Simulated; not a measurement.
## MgRh: Boltzmann equation against the high-temperature formula, calculated with an electronic-structure code

Space group Pm-3m (No. 221), 2 atoms in the cell of the first input below: a = 3.122 Å, b = 3.122 Å, c = 3.122 Å, α = 90.00°, β = 90.00°, γ = 90.00°.

The structure is a measured one, not always of the ambient phase, relaxed without spin–orbit coupling to zero pressure (pressure 0.0 GPa with this functional, without spin–orbit coupling). Functional: PBE.

Input:

```yaml
crystal:
  lattice:
    - [3.1215662166, 0.0, 0.0]
    - [0.0, 3.1215662166, 0.0]
    - [0.0, 0.0, 3.1215662166]
  atoms:
    - { symbol: Mg, position: [0.0, 0.0, 0.0] }
    - { symbol: Rh, position: [0.5, 0.5, 0.5] }
basis:
  ecutwfc: 420
  ecutrho_ratio: 4
kpoints:
  mp_grid: { grid: [12, 12, 12] }
hamiltonian:
  xc: pbe
scf:
  occupations: { method: methfessel_paxton, width: 0.2 }
output: {}
phonons:
  supercell: [2, 2, 2]
  qpath:
    path:
      - [[0.0, 0.0, 0.0], [0.0, 0.5, 0.0], [0.5, 0.5, 0.0], [0.0, 0.0, 0.0], [0.5, 0.5, 0.5], [0.0, 0.5, 0.0]]
      - [[0.5, 0.5, 0.5], [0.5, 0.5, 0.0]]
    npoints: 6
  electrical_resistivity: { mesh: [24, 24, 24], temperatures: [50, 100, 200, 300, 500] }
  superconductivity: { mesh: [24, 24, 24], eliashberg_equations: false }
```

```bash
dft run input.yaml --threads 8 --pin off --max-ram 15360MiB --backend cpu --events-out ev --progress --plain --runs-dir out
```

Time: 73 s on 8 threads of Arm Neoverse V1, with other jobs on the host, peak memory 2.6 GiB.

λ_tr,xx from the finest mesh down: 0.195, 0.190, 0.238. The next coarser mesh moves the resistivity at 300 K by 3 % along the axis that moves most.

The run gives λ_tr,xx = 0.195 and a Drude plasma energy ħω_p,xx = 6.80 eV.

Task: Estimate the resistivity along x at 300 K from the high-temperature formula.

Result: ħ/τ = 2π λ_tr k_B T = 0.0317 eV and ρ = 1/(ε0 ω_p² τ) = 5.10 μΩ cm. The Boltzmann solution gives 4.99 μΩ cm, so the estimate is 2 % high, which is less than the mesh moves the solution along x.

| T (K) | ρ_xx (μΩ cm) | ρ_zz (μΩ cm) | formula, xx | R_H, field along x, y or z (10⁻¹¹ m³/C) |
| --- | --- | --- | --- | --- |
| 50 | 0.32 | 0.32 | 0.85 | 9.91 |
| 100 | 1.26 | 1.26 | 1.70 | 10.3 |
| 200 | 3.12 | 3.12 | 3.40 | 10.4 |
| 300 | 4.99 | 4.99 | 5.10 | 10.6 |
| 500 | 8.81 | 8.81 | 8.50 | 11.1 |

At 300 K the next coarser mesh moves R_H by under 1 %.

At 50 K the solution is 0.38 times the linear formula, and at 500 K 1.04 times. The formula is meant for temperatures above the phonon energies and for bands that vary little within k_B T.

Caveats: small supercell, couplings not converged in it.

The resistivity falls well below the linear estimate at 50 K and approaches it on warming, as expected for phonon-limited transport. In the cold, few phonons are thermally excited, and those that remain mostly scatter electrons through small angles, which degrades the current little. Once the modes are classically populated, scattering grows nearly in proportion to temperature.

Phonon freeze-out can only pull the solution below the formula, so the excess at 500 K needs another source. Probably the velocities and density of states vary within the thermal window, as they can where Rh d states mix with broader sp bands. The close match at 300 K may therefore owe something to two opposing errors, and it tests the formula rather than the coupling strength, which both results share.

The positive Hall coefficient points to dominant hole-like Fermi-surface curvature, and its modest rise with temperature suggests a shifting balance of scattering across the surface. In such a multiband metal it doesn't give a carrier density directly.
